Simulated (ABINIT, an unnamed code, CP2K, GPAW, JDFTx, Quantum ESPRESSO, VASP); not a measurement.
**ZrB2: 8 runs at one level of theory**

```xyz
3
Lattice="3.1700 0.0000 0.0000 -1.5850 2.7453 0.0000 0.0000 0.0000 3.5330" Properties=species:S:1:pos:R:3 pbc="T T T"
Zr    0.0000    0.0000    0.0000
B     1.5850    0.9151    1.7665
B     0.0000    1.8302    1.7665
```

Alike in all runs: task single point; functional PBE; k mesh 10 × 10 × 8; occupations fermi-dirac, width 0.05 eV; no spin polarisation; no spin-orbit coupling. Pressure is positive in compression and, in plane waves, holds the error of the finite cutoff, which the unnamed code's Pulay term estimates and takes out.

| program and potentials | plane-wave cutoff (eV) | notes | pressure (GPa) |
| --- | --- | --- | --- |
| JDFTx, PseudoDojo-SR-PBE-0.5-standard | 1034 | - | 0.78 |
| GPAW, GPAW PAW data sets (gpaw-data 1.2.1) | 800 | - | -0.07 |
| unnamed code, all-electron LAPW, scalar-relativistic | - | - | 0.83 |
| CP2K, POTENTIAL_UZH Zr GTH-PBE-q12, B GTH-PBE-q3; TZVP-MOLOPT-PBE-GTH basis | - | atomic basis | 2.12 |
| VASP, PBE PAW files B, Zr_sv, 520 eV | 520 | - | 0.94 |
| unnamed code, unnamed-code PAW (earlier soft set) | 420 | Pulay term of +0.10 GPa included | 0.81 |
| ABINIT, JTH PAW PBE v2.0 | 463 | - | 0.61 |
| Quantum ESPRESSO, SSSP 1.3 efficiency PBE | 748 | - | 0.49 |

The pressure spans -0.07 (GPAW, GPAW PAW data sets (gpaw-data 1.2.1)) to 2.12 GPa (CP2K, POTENTIAL_UZH Zr GTH-PBE-q12, B GTH-PBE-q3; TZVP-MOLOPT-PBE-GTH basis), with all-electron results at 0.83. Rows in atomic bases carry the error of their basis and grid, which can be large.

Differences between rows come from potentials, basis sets and numerical settings, since the functional is the same but for its coding. Runs on potential files found faulty are left out.

At this fixed cell, seven of the eight runs give a positive pressure, so PBE would expand the lattice slightly. GPAW is the exception, at -0.07 GPa, and places the cell almost at equilibrium. The JDFTx, VASP and unnamed-code PAW values lie close to the all-electron 0.83 GPa, with ABINIT and Quantum ESPRESSO somewhat lower, while CP2K stands well above at 2.12 GPa.

ZrB2 is very stiff: strong covalent bonds within the graphene-like boron sheets are reinforced by Zr d–B p hybridisation between the layers. A tiny change in volume therefore produces a noticeable pressure, and even the full spread probably corresponds to only a small disagreement in equilibrium lattice parameters. The CP2K offset may come from its pseudopotentials as well as its orbital basis, which this comparison cannot separate. Because pressure averages the diagonal stresses, agreement here does not establish agreement on the axial ratio, where in-plane and interlayer errors could cancel.

Wall time of the runs with 3 atoms in the input: PBE single point in the unnamed code (2 runs), 1.5 to 5.4 s each on 1 to 2 threads. They ran on various Arm Neoverse and Intel Xeon processors. The times give a sense of scale. The hosts were shared with other jobs. The unnamed code was a development build. The version of Quantum ESPRESSO was 7.5.
